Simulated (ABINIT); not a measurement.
# AlAu2 (I4/mmm) in ABINIT: reference runs

How does AlAu2 come out in PBEsol? The cell is run as given.

All numbers are computed with ABINIT 10.8.3 (patched build); they aren't measurements. Logs are shortened: lines on timing, memory, paths and dates and some standing lists are left out, and cuts for length are marked. The log counts tension as positive stress, the text compression.

## Step 1: The crystal as given

It takes space group I4/mmm (No. 139, tetragonal). Conventional cell: a = 3.343 Å, b = 3.343 Å, c = 8.798 Å, α = 90.00°, β = 90.00°, γ = 90.00°. Au (site symmetry 4mm) is surrounded by 5 Al at 2.73 to 3.02 Å and 5 Au at 2.75 to 2.88 Å. Al (site symmetry 4/mmm) has 10 Au at 2.73 to 3.02 Å as nearest neighbours.

The cell comes from a database or a generator and needn't be the stable form of this composition.

## Step 2: Single point, PBEsol

run.abi reads:

```
pp_dirpath "./"
pseudos "Au.GGA_PBE-JTH.xml, Al.GGA_PBE-JTH.xml"

acell 3*1.0
rprim
    -3.1587045711     3.1587045711     8.3130474052
     3.1587045711    -3.1587045711     8.3130474052
     3.1587045711     3.1587045711    -8.3130474052
ntypat 2
znucl 79 13
natom 3
typat 1 1 2
xred
     0.3437272000     0.3437272000     0.0000000000
     0.6562728000     0.6562728000     0.0000000000
     0.0000000000     0.0000000000     0.0000000000

ecut 20.0
pawecutdg 40.0
pawxcdev 0

kptopt 1
ngkpt 11 11 11
nshiftk 1
shiftk 0.0 0.0 0.0

ixc -116133

nband 17
occopt 3
tsmear 0.05 eV

nstep 100
tolvrs 1.0e-9

iomode 3
prtwf 0
prteig 0
prtebands 0
prtden 1
prtvha 1
prtvclmb 1
prtpot 1
```

Potentials or basis: JTH PAW PBE v2.0.

On the command line:

```console
$ abinit run.abi > log 2>&1
```

run.abo:

```text
.Version 10.8.3 of ABINIT
 Symmetries : space group I4/m m m (#139); Bravais tI (body-center tetrag.)
================================================================================
 Values of the parameters that define the memory need of the present run
     intxc =       0    ionmov =       0      iscf =      17    lmnmax =      18
     lnmax =       6     mgfft =      40  mpssoang =       3    mqgrid =    3001
     natom =       3  nloc_mem =       2    nspden =       1   nspinor =       1
    nsppol =       1      nsym =      16    n1xccc =       1    ntypat =       2
    occopt =       3   xclevel =       2
       mpw =        1434          nfft =       64000          nkpt =         126
 PAW method is used; the additional fine FFT grid is defined by:
   mgfftf=        54    nfftf =    157464
================================================================================
================================================================================

--------------------------------------------------------------------------------
------------- Echo of variables that govern the present computation ------------
--------------------------------------------------------------------------------
 -outvars: echo values of preprocessed input variables --------
            acell      1.0000000000E+00  1.0000000000E+00  1.0000000000E+00 Bohr
              amu      1.96966540E+02  2.69815390E+01
             ecut      2.00000000E+01 Hartree
                       outvar_i_n : Printing only first  50 k-points.
              ixc     -116133
                       outvar_i_n : Printing only first  50 k-points.
         kptrlatt       11    0    0      0   11    0      0    0   11
          kptrlen      6.94915006E+01
            natom           3
            nband          17
            ngfft          40      40      40
          ngfftdg          54      54      54
             nkpt         126
            nstep         100
             nsym          16
           ntypat           2
                       prtocc : prtvol=0, do not print more k-points.
           occopt           3
        pawecutdg      4.00000000E+01 Hartree
         pawxcdev           0
        prtebands           0
           prteig           0
           prtpot           1
         prtvclmb           1
           prtvha           1
            prtwf           0
            rprim     -3.1587045711E+00  3.1587045711E+00  8.3130474052E+00
                       3.1587045711E+00 -3.1587045711E+00  8.3130474052E+00
                       3.1587045711E+00  3.1587045711E+00 -8.3130474052E+00
          spgroup         139
           tolvrs      1.00000000E-09
           tsmear      1.83746611E-03 Hartree
            typat      1  1  2
           useylm           1
                       outvars : Printing only first  50 k-points.
[... 159 lines left out ...]
    3      0.00000000000000     0.00000000000000     0.00000000000000

 cartesian forces (hartree/bohr) at end:
    1     -0.00000000000000     0.00000000000000    -0.00133622948436
    2      0.00000000000000    -0.00000000000000     0.00133622948436
    3      0.00000000000000     0.00000000000000     0.00000000000000
 frms,max,avg= 6.2990462E-04 1.3362295E-03   0.000E+00  0.000E+00  0.000E+00 h/b

 cartesian forces (eV/Angstrom) at end:
    1     -0.00000000000000     0.00000000000000    -0.06871168275516
    2      0.00000000000000    -0.00000000000000     0.06871168275516
    3      0.00000000000000     0.00000000000000     0.00000000000000
 frms,max,avg= 3.2390998E-02 6.8711683E-02   0.000E+00  0.000E+00  0.000E+00 e/A
 length scales=  1.000000000000  1.000000000000  1.000000000000 bohr
              =  0.529177210544  0.529177210544  0.529177210544 angstroms
 Fermi (or HOMO) energy (hartree) =   0.31918   Average Vxc (hartree)=  -0.41869
 Eigenvalues (hartree) for nkpt= 126  k points:
 kpt#   1, nband= 17, wtk=  0.00075, kpt=  0.0000  0.0000  0.0000 (reduced coord)
  -0.08415    0.07177    0.08781    0.12035    0.13286    0.13395    0.14119    0.14119
   0.14426    0.14426    0.19148    0.27635    0.35882    0.53338    0.53338    0.56774
   0.56803
      occupation numbers for kpt#   1
   2.00000    2.00000    2.00000    2.00000    2.00000    2.00000    2.00000    2.00000
   2.00000    2.00000    2.00000    2.00000    0.00000    0.00000    0.00000    0.00000
   0.00000
 prteigrs : prtvol=0 or 1, do not print more k-points.

--- !EnergyTerms
iteration_state     : {dtset: 1, }
comment             : Components of total free energy in Hartree
kinetic             :  1.88432758695105E+01
hartree             :  1.09695049684686E+01
xc                  : -7.09636834001090E+00
Ewald energy        : -6.95375809700880E+01
psp_core            :  5.02983877020613E+00
local_psp           : -3.42712133955161E+01
PAW spherical_terms :  5.52031317617179E+00
internal            : -7.05422299212580E+01
'-kT*entropy'       : -2.27378755017430E-04
total_energy        : -7.05424573000130E+01
total_energy_eV     : -1.91955805233127E+03
...

--- !EnergyTermsDC
iteration_state     : {dtset: 1, }
comment             : '"Double-counting" decomposition of free energy'
band_energy         :  3.42597404625816E+00
Ewald energy        : -6.95375809700880E+01
psp_core            :  5.02983877020613E+00
xc_dc               : -9.76563161449645E+00
PAW spherical_terms :  3.05188760574773E-01
internal            : -7.05422110075454E+01
'-kT*entropy'       : -2.27378755017430E-04
total_energy_dc     : -7.05424383863004E+01
total_energy_dc_eV  : -1.91955753766294E+03
...

--- !EnergyTermsWithPAWCore
iteration_state     : {dtset: 1, }
comment             : 'Components of total free energy, including PAW core contributions'
Total energy        : -3.82560131379984E+04
Total energy DC     : -3.82560131190847E+04
Total energy (eV)   : -1.04099914972940E+06
Total energy DC (eV): -1.04099914921473E+06
...

 Cartesian components of stress tensor (hartree/bohr^3)
  sigma(1 1)=  7.46878864E-05  sigma(3 2)=  0.00000000E+00
  sigma(2 2)=  7.46878864E-05  sigma(3 1)=  0.00000000E+00
  sigma(3 3)=  6.28094773E-05  sigma(2 1)=  0.00000000E+00

-Cartesian components of stress tensor (GPa)         [Pressure= -2.0809E+00 GPa]
- sigma(1 1)=  2.19739348E+00  sigma(3 2)=  0.00000000E+00
- sigma(2 2)=  2.19739348E+00  sigma(3 1)=  0.00000000E+00
- sigma(3 3)=  1.84791862E+00  sigma(2 1)=  0.00000000E+00

== END DATASET(S) ==============================================================
================================================================================

 -outvars: echo values of variables after computation  --------
            acell      1.0000000000E+00  1.0000000000E+00  1.0000000000E+00 Bohr
           etotal     -7.0542438386E+01
            fcart     -2.3535870152E-19  1.2604202265E-19 -1.3362294844E-03
                       9.0798411851E-20 -1.9832216748E-19  1.3362294844E-03
                       1.4456028966E-19  7.2280144832E-20  7.2280144832E-20
            rprim     -3.1587045711E+00  3.1587045711E+00  8.3130474052E+00
                       3.1587045711E+00 -3.1587045711E+00  8.3130474052E+00
                       3.1587045711E+00  3.1587045711E+00 -8.3130474052E+00
           strten      7.4687886356E-05  7.4687886356E-05  6.2809477279E-05
                       0.0000000000E+00  0.0000000000E+00  0.0000000000E+00
           xangst     -1.6081909634E-16  1.3888658356E-16  3.0241636276E+00
                      -8.1373493928E-17  3.9498100960E-17  5.7739868464E+00
                       0.0000000000E+00  0.0000000000E+00  0.0000000000E+00
             xred      3.4372720000E-01  3.4372720000E-01 -6.5606709137E-18
                       6.5627280000E-01  6.5627280000E-01 -1.2526183178E-17
                       0.0000000000E+00  0.0000000000E+00  0.0000000000E+00
 Calculation completed.
```

Run time: 5.5 min. Hardware: 1 thread of Arm Neoverse V2, shared host; peak memory 0.26 GiB.

What came out:

| Quantity | Value |
| --- | --- |
| Free energy | -1919.5575 eV |
| Pressure | -2.1 GPa |
| Largest force | 0.069 eV/Å |
| Band gap on the k mesh | none (metal or under the smearing width) |
| Valence electrons inside the program's atomic spheres | Au 9.57; Al 0.68 |

Forces in eV/Å, atoms in the order of the input:
```
Au   0.000  0.000 -0.069
Au   0.000  0.000  0.069
Al   0.000  0.000  0.000
```

Stress tensor (GPa, compression positive):
```
-2.20  0.00  0.00
 0.00 -2.20  0.00
 0.00  0.00 -1.85
```

Caveat: the PAW data sets were made with another functional, which shifts forces and pressure a little. The run has no spin-orbit coupling, so splittings on Au are missing.

## Step 3: Equation of state, PBEsol

run.abi reads:

```
# Datasets: one volume each
ndtset 7
getwfk -1
scalecart1 3*0.9795861087
scalecart2 3*0.9864848297
scalecart3 3*0.9932883884
scalecart4 3*1.0000000000
scalecart5 3*1.0066227096
scalecart6 3*1.0131594038
scalecart7 3*1.0196128224

# Pseudopotentials
pp_dirpath "./"
pseudos "Au.GGA_PBE-JTH.xml, Al.GGA_PBE-JTH.xml"

# Structure
acell 3*1.0 Angstrom
rprim
    -1.6715144750     1.6715144750     4.3990752400
     1.6715144750    -1.6715144750     4.3990752400
     1.6715144750     1.6715144750    -4.3990752400
ntypat 2
znucl 79 13
natom 3
typat 1 1 2
xred
     0.3437272000     0.3437272000     0.0000000000
     0.6562728000     0.6562728000     0.0000000000
     0.0000000000     0.0000000000     0.0000000000

# Plane-wave basis
ecut 20.0
pawecutdg 40.0
pawxcdev 0

# k points
kptopt 1
ngkpt 11 11 11
nshiftk 1
shiftk 0.0 0.0 0.0

# Exchange and correlation
ixc -116133

# Bands and occupations
nband 17
occopt 3
tsmear 0.05 eV

# SCF cycle
nstep 100
tolvrs 1.0e-9

# Output
iomode 3
prtwf 1
prtden 0
prteig 0
prtebands 0
enunit 2
```

Potentials or basis: JTH PAW PBE v2.0.

On the command line:

```console
$ abinit run.abi > log 2>&1
```

run.abo:

```text
.Version 10.8.3 of ABINIT
 DATASET    1 : space group I4/m m m (#139); Bravais tI (body-center tetrag.)
================================================================================
 Values of the parameters that define the memory need for DATASET  1.
     intxc =       0    ionmov =       0      iscf =      17    lmnmax =      18
     lnmax =       6     mgfft =      40  mpssoang =       3    mqgrid =    3001
     natom =       3  nloc_mem =       2    nspden =       1   nspinor =       1
    nsppol =       1      nsym =      16    n1xccc =       1    ntypat =       2
    occopt =       3   xclevel =       2
       mpw =        1349          nfft =       64000          nkpt =         126
 PAW method is used; the additional fine FFT grid is defined by:
   mgfftf=        54    nfftf =    157464
================================================================================
================================================================================
[... 71 lines left out ...]
 DATASET    7 : space group I4/m m m (#139); Bravais tI (body-center tetrag.)
================================================================================
 Values of the parameters that define the memory need for DATASET  7.
     intxc =       0    ionmov =       0      iscf =      17    lmnmax =      18
     lnmax =       6     mgfft =      40  mpssoang =       3    mqgrid =    3001
     natom =       3  nloc_mem =       2    nspden =       1   nspinor =       1
    nsppol =       1      nsym =      16    n1xccc =       1    ntypat =       2
    occopt =       3   xclevel =       2
       mpw =        1528          nfft =       64000          nkpt =         126
 PAW method is used; the additional fine FFT grid is defined by:
   mgfftf=        60    nfftf =    216000
================================================================================
================================================================================

--------------------------------------------------------------------------------
------------- Echo of variables that govern the present computation ------------
--------------------------------------------------------------------------------
 -outvars: echo values of preprocessed input variables --------
            acell      1.8897261259E+00  1.8897261259E+00  1.8897261259E+00 Bohr
[... 1217 lines left out ...]
  Note that boxcut > 2.2 ; recall that boxcut=Gcut(box)/Gcut(sphere) = 2
  is sufficient for exact treatment of convolution.
  Such a large boxcut is a waste : you could raise ecut
  e.g. ecut=   48.605028 Hartrees makes boxcut=2

--------------------------------------------------------------------------------

-inwffil : will read wavefunctions from disk file runo_DS5_WFK.nc

================================================================================
[... 378 lines left out ...]
-Cartesian components of stress tensor (GPa)         [Pressure= -9.2595E+00 GPa]
- sigma(1 1)=  8.91789377E+00  sigma(3 2)=  0.00000000E+00
- sigma(2 2)=  8.91789377E+00  sigma(3 1)=  0.00000000E+00
- sigma(3 3)=  9.94285046E+00  sigma(2 1)=  0.00000000E+00

== END DATASET(S) ==============================================================
================================================================================

 -outvars: echo values of variables after computation  --------
            acell      1.8897261259E+00  1.8897261259E+00  1.8897261259E+00 Bohr
           etotal1    -7.0540342893E+01
           etotal2    -7.0541864642E+01
           etotal3    -7.0542528409E+01
           etotal4    -7.0542438386E+01
           etotal5    -7.0541690000E+01
           etotal6    -7.0540364070E+01
           etotal7    -7.0538533884E+01
            fcart1     4.4422422432E-19 -4.2313751366E-19 -3.5164041953E-03
                      -1.5510364500E-19 -1.5510364500E-19  3.5164041953E-03
                      -2.8912057933E-19  5.7824115866E-19 -0.0000000000E+00
            fcart2    -1.0294325856E-19  9.0897876909E-19 -2.7559552247E-03
                       6.1932773472E-20 -6.6086867485E-19  2.7559552247E-03
                       4.1010485088E-20 -2.4811009424E-19 -1.4456028966E-19
            fcart3    -2.9740186508E-19 -5.8652244441E-19 -2.0303167158E-03
                       4.4196215475E-19  5.8652244441E-19  2.0303167158E-03
                      -1.4456028966E-19 -0.0000000000E+00 -1.4456028966E-19
            fcart4     2.8805359089E-19 -1.0669884355E-21 -1.3361828887E-03
[... 52 lines left out ...]
           xangst3    -2.7202838573E-17  5.1398956029E-17  3.0038666180E+00
                       1.0389244999E-16 -5.7695193119E-17  5.7352340932E+00
                       0.0000000000E+00  0.0000000000E+00  0.0000000000E+00
           xangst4     7.8848592980E-17 -3.2334753673E-17  3.0241636297E+00
                       1.4967452210E-16 -6.0866398791E-17  5.7739868503E+00
                       0.0000000000E+00  0.0000000000E+00  0.0000000000E+00
           xangst5     1.4050233258E-16 -9.0074869193E-17  3.0441917872E+00
                       2.5826287364E-16 -1.6198253099E-16  5.8122262885E+00
                       0.0000000000E+00  0.0000000000E+00  0.0000000000E+00
           xangst6    -1.4014648654E-16  8.9857195209E-17  3.0639598200E+00
                      -3.3253354084E-16  2.3651700786E-16  5.8499690748E+00
                       0.0000000000E+00  0.0000000000E+00  0.0000000000E+00
           xangst7     1.2191427815E-16 -1.4626766082E-16  3.0834760138E+00
                       5.4768736116E-17 -1.0126625691E-16  5.8872310290E+00
                       0.0000000000E+00  0.0000000000E+00  0.0000000000E+00
             xred      3.4372720000E-01  3.4372720000E-01 -5.5803852583E-18
                       6.5627280000E-01  6.5627280000E-01 -1.0654539584E-17
                       0.0000000000E+00  0.0000000000E+00  0.0000000000E+00
 Calculation completed.
```

Run time: 31 min. Hardware: 1 thread of Arm Neoverse V2, shared host; peak memory 0.31 GiB.

Results:

* Equilibrium volume: 16.18 Å³/atom
* Bulk modulus at fixed shape and positions: 157 GPa
* Pressure derivative of the bulk modulus: 5.5

Energy against volume, from the lowest point:
```tsv
volume (Å³/atom)	energy (meV/atom)
15.405	19.82
15.732	6.02
16.060	0.00
16.388	0.82
16.716	7.60
17.043	19.63
17.371	36.23
```

Caveat: pressures at fixed basis lie under the slope of the energies; the cell was scaled at fixed shape and fractional positions, which overstates the stiffness of a crystal with free parameters, most of all of layers and chains; the PAW data sets were made with another functional, which shifts forces and pressure a little.
